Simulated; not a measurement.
Polymorphs and borrowed structures of TlGaSe2

TlGaSe2 was placed in 13 structures, taken from a database of computed structures, borrowed from other compounds or built from prototypes, and relaxed with PBEsol and then r2SCAN+rVV10, symmetry kept. Energies are static, from a final single point; gaps are the least over its mesh and special points. Computed values for non-magnetic cells; some structures come from databases, others from prototypes and may be hypothetical.

```json
{"start": "MgZrN2 type (No. 141)", "ends in": "I4_1/amd", "volume (Å³/atom)": "26.15", "energy, r2SCAN+rVV10 (meV/atom)": "310", "gap, r2SCAN+rVV10 (eV)": "0.20", "shaken (PBEsol)": "falls 190 meV"}
{"start": "RbScO2 type (No. 194)", "ends in": "P6_3/mmc", "volume (Å³/atom)": "23.82", "energy, r2SCAN+rVV10 (meV/atom)": "148", "gap, r2SCAN+rVV10 (eV)": "metal", "shaken (PBEsol)": "returns (8 atoms)"}
{"start": "ordering on rocksalt (e)", "ends in": "I4_1/amd", "volume (Å³/atom)": "26.14", "energy, r2SCAN+rVV10 (meV/atom)": "310", "gap, r2SCAN+rVV10 (eV)": "0.19", "shaken (PBEsol)": "falls 190 meV"}
{"start": "LiGaO2 type (No. 166)", "ends in": "R-3m", "volume (Å³/atom)": "23.95", "energy, r2SCAN+rVV10 (meV/atom)": "152", "gap, r2SCAN+rVV10 (eV)": "metal", "shaken (PBEsol)": "returns (8 atoms)"}
{"start": "ordering on rocksalt", "ends in": "R-3m", "volume (Å³/atom)": "23.95", "energy, r2SCAN+rVV10 (meV/atom)": "152", "gap, r2SCAN+rVV10 (eV)": "metal", "shaken (PBEsol)": "returns (8 atoms)"}
{"start": "database cell I4/mcm (8 atoms)", "ends in": "I4/mcm", "volume (Å³/atom)": "25.84", "energy, r2SCAN+rVV10 (meV/atom)": "0", "gap, r2SCAN+rVV10 (eV)": "0.74", "shaken (PBEsol)": "returns (8 atoms)"}
{"start": "LiScO2 type (No. 141)", "ends in": "I4_1/amd", "volume (Å³/atom)": "26.17", "energy, r2SCAN+rVV10 (meV/atom)": "310", "gap, r2SCAN+rVV10 (eV)": "0.20", "shaken (PBEsol)": "falls 190 meV"}
{"start": "ordering on rocksalt (f)", "ends in": "P4/mmm", "volume (Å³/atom)": "23.79", "energy, r2SCAN+rVV10 (meV/atom)": "376", "gap, r2SCAN+rVV10 (eV)": "metal", "shaken (PBEsol)": "undecided on its mesh"}
{"start": "ordering on rocksalt (b)", "ends in": "Pmmn", "volume (Å³/atom)": "24.57", "energy, r2SCAN+rVV10 (meV/atom)": "186", "gap, r2SCAN+rVV10 (eV)": "0.14", "shaken (PBEsol)": "falls 115 meV"}
{"start": "ordering on rocksalt (c)", "ends in": "R-3m", "volume (Å³/atom)": "24.33", "energy, r2SCAN+rVV10 (meV/atom)": "210", "gap, r2SCAN+rVV10 (eV)": "metal", "shaken (PBEsol)": "returns (8 atoms)"}
{"start": "GaCuS2 type (No. 122)", "ends in": "I-42d", "volume (Å³/atom)": "27.53", "energy, r2SCAN+rVV10 (meV/atom)": "56", "gap, r2SCAN+rVV10 (eV)": "2.09", "shaken (PBEsol)": "returns (8 atoms)"}
{"start": "AlCuO2 type (No. 166)", "ends in": "R-3m", "volume (Å³/atom)": "40.27", "energy, r2SCAN+rVV10 (meV/atom)": "475", "gap, r2SCAN+rVV10 (eV)": "1.97", "shaken (PBEsol)": "falls 377 meV"}
{"start": "ordering on rocksalt (d)", "ends in": "P4/nmm", "volume (Å³/atom)": "24.84", "energy, r2SCAN+rVV10 (meV/atom)": "214", "gap, r2SCAN+rVV10 (eV)": "0.54", "shaken (PBEsol)": "falls 60 meV"}
```
Energies count from the lowest cell; the last column tells what a randomly displaced small cell does when relaxed without symmetry, which tests only the distortions that fit it.

Of the symmetric cells the lowest is the one started from database cell I4/mcm (8 atoms), which ends in I4/mcm (No. 140), 56 meV an atom below the next (GaCuS2 type (No. 122)). Other structures, not tried here, could lie lower.

The start from ordering on rocksalt relaxes into the same structure as LiGaO2 type (No. 166). The start from LiScO2 type (No. 141), ordering on rocksalt (e) relaxes into the same structure as MgZrN2 type (No. 141). The cells shaken are PBEsol's, whose volumes can differ from those tabled by ten per cent. The falls are PBEsol's, in meV an atom on the shaken cell's own mesh; a cell that falls isn't a minimum, and its place in the table may change once it distorts.

The cells in order of energy (the first three):
- database cell I4/mcm (8 atoms): I4/mcm, 25.84 Å³ an atom. Tl is surrounded by 2 Tl at 3.21 Å and 8 Se at 3.41 Å; Ga is surrounded by 4 Se at 2.44 Å; Se is surrounded by 2 Ga at 2.44 Å and 4 Tl at 3.41 Å.
- GaCuS2 type (No. 122): I-42d, 27.53 Å³ an atom. Tl is surrounded by 4 Se at 3.23 Å; Ga is surrounded by 4 Se at 2.41 Å; Se is surrounded by 2 Ga at 2.41 Å and 2 Tl at 3.23 Å.
- RbScO2 type (No. 194): P6_3/mmc, 23.82 Å³ an atom. Tl has 6 Se at 3.25 Å; Ga has 6 Se at 2.61 Å; Se has 3 Ga at 2.61 Å and 3 Tl at 3.25 Å.

The lowest symmetric cell:
```
Tl Ga Se
1.0
    -4.01140    4.01140    3.21175
     4.01140   -4.01140    3.21175
     4.01140    4.01140   -3.21175
Tl Ga Se
2 2 4
Cartesian
  0.0000 0.0000 4.8176
  0.0000 0.0000 1.6059
  0.0000 4.0114 1.6059
  4.0114 0.0000 1.6059
  1.2945 2.7169 0.0000
  -1.2945 2.7169 3.2118
  2.7169 1.2945 3.2118
  5.3059 1.2945 0.0000
```

Spin-orbit coupling is left out; in compounds of Pb, Bi, Tl or Hg it can lower a gap by up to about 1 eV, split its edges or invert the bands.

Wall time of the runs with 4 to 8 atoms in the input: r2SCAN+rVV10 single point (13 runs), 18 to 46 s each; PBEsol relaxation (26 runs), 19 s to 11 min each; r2SCAN+rVV10 relaxation (13 runs), 48 s to 4.1 min each. They ran on 2 to 4 threads of various Arm Neoverse and Intel Xeon processors. Launch command of the longest: `dft run input.yaml --threads 2 --pin off --max-ram 2211MiB --backend cpu --events-out ev --progress --plain --runs-dir out`. Each time covers all that its run computed. The hosts were shared, so the times are rough. The program was a development build.
